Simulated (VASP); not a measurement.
Crystal: LaC2.

```xyz
3
Lattice="-1.9670 1.9670 3.2860 1.9670 -1.9670 3.2860 1.9670 1.9670 -3.2860" Properties=species:S:1:pos:R:3 pbc="T T T"
La    0.0000    0.0000    0.0000
C     0.0000    0.0000    2.6485
C     0.0000    0.0000    3.9235
```

- Program: VASP 6.6.1
- Task: relaxation of cell and atoms
- Functional: r2SCAN
- Potentials or basis: VASP PAW PBE potentials, release 64 (La, C)
- Cutoff: 600 eV
- k mesh: 12 × 12 × 12
- Occupations: gaussian, width 0.1 eV
- Spin: no spin polarisation

At the start: pressure 1.7 GPa; volume 16.95 Å³/atom.

Problem. Where does the relaxation end?

Solution. Over 12 steps the energy falls by 2.8 meV/atom and the volume is 17.08 Å³/atom (+0.7 %); space group I4/mmm (No. 139, to 0.05 Å).

The path:
```tsv
step	energy change (eV)	largest force (eV/Å)	pressure (GPa)	volume (Å³)
1	0.0000	0.9872	1.71	50.86
2	0.2636	4.5592	-7.72	52.20
3	-0.0073	0.0691	0.06	51.03
4	-0.0074	0.0106	0.23	51.01
5	-0.0074	0.0274	0.25	51.01
6	-0.0084	0.0129	0.07	51.18
7	-0.0084	0.0109	0.05	51.21
8	-0.0084	0.0112	0.05	51.20
9	-0.0084	0.0779	-0.13	51.24
10	-0.0084	0.0047	0.02	51.21
11	-0.0084	0.0053	0.02	51.21
12	-0.0084	0.0012	0.00	51.23
```

Final structure:
```yaml
crystal:
  lattice:
    - [-1.97477, 1.97477, 3.28395]
    - [1.97477, -1.97477, 3.28395]
    - [1.97477, 1.97477, -3.28395]
  atoms:
    - { symbol: La, position: [0.00000, 0.00000, 0.00000] }
    - { symbol: C, position: [0.40180, 0.40180, 0.00000] }
    - { symbol: C, position: [0.59820, 0.59820, 0.00000] }
```

Caveat: the PAW data sets were made with another functional, which shifts forces and pressure a little.

Time and hardware: the r2SCAN cell relaxation behind this (3 atoms in its input) took 51 min of wall time on one MPI rank of Intel Xeon 6975P-C (Granite Rapids). The command was `mpirun -np 1 vasp_std > vasp.out`. The host was shared with other jobs.
